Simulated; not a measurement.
Crystal: NbRh3.

```
CELL_PARAMETERS angstrom
3.86500 0.00000 0.00000
0.00000 3.86500 0.00000
0.00000 0.00000 3.86500
ATOMIC_POSITIONS crystal
Rh 0.50000 0.50000 0.00000
Rh 0.50000 0.00000 0.50000
Rh 0.00000 0.50000 0.50000
Nb 0.00000 0.00000 0.00000
```

```yaml
Program: an electronic-structure code
Task: single point
Functional: PBE
Potentials_or_basis: built-in PAW
Cutoff: "420 eV (not typed: the program's choice for these potentials)"
k_mesh: 7 × 7 × 7
Occupations: fermi-dirac, width 0.05 eV
Spin: no spin polarisation
```

On this cell: pressure 5.4 GPa; largest force zero by symmetry; band gap on the k mesh none (metal or under the smearing width).

The same run follows on a disturbed copy (atoms moved at random, drawn with an rms of 0.05 Å):

```
Rh Nb
1.0
     3.86500    0.00000    0.00000
     0.00000    3.86500    0.00000
     0.00000    0.00000    3.86500
Rh Nb
3 1
Direct
  0.50621 0.49835 0.99840
  0.49897 0.00368 0.50131
  0.99674 0.51276 0.50064
  0.99405 0.99486 0.98527
```

Problem. What changes?

Solution. The energy (extrapolated to zero smearing) moves by +8.6 meV/atom; pressure 6.0 GPa; largest force 0.583 eV/Å; band gap on the k mesh none (metal or under the smearing width).

Forces in eV/Å, atoms in the order of the input:
```
Rh  -0.378  0.182  0.054
Rh  -0.050  0.042 -0.230
Rh   0.244 -0.487 -0.207
Nb   0.184  0.263  0.383
```

Stress tensor (GPa, compression positive):
```
5.89 0.01 0.03
0.01 6.02 0.40
0.03 0.40 6.07
```

Run times: of two timed runs behind this (PBE single point; inputs of 4 atoms), the shorter needed 1.3 s of wall time and the longer 9.7 s, on 2 threads of Intel Xeon at 2.6 GHz (Ice Lake). Launch command: `dft run input.yaml --threads 2 --pin off --max-ram 5120MiB --backend cpu --events-out ev --progress --plain --runs-dir out`. The hosts were shared, so the times are rough. The program was a development build.
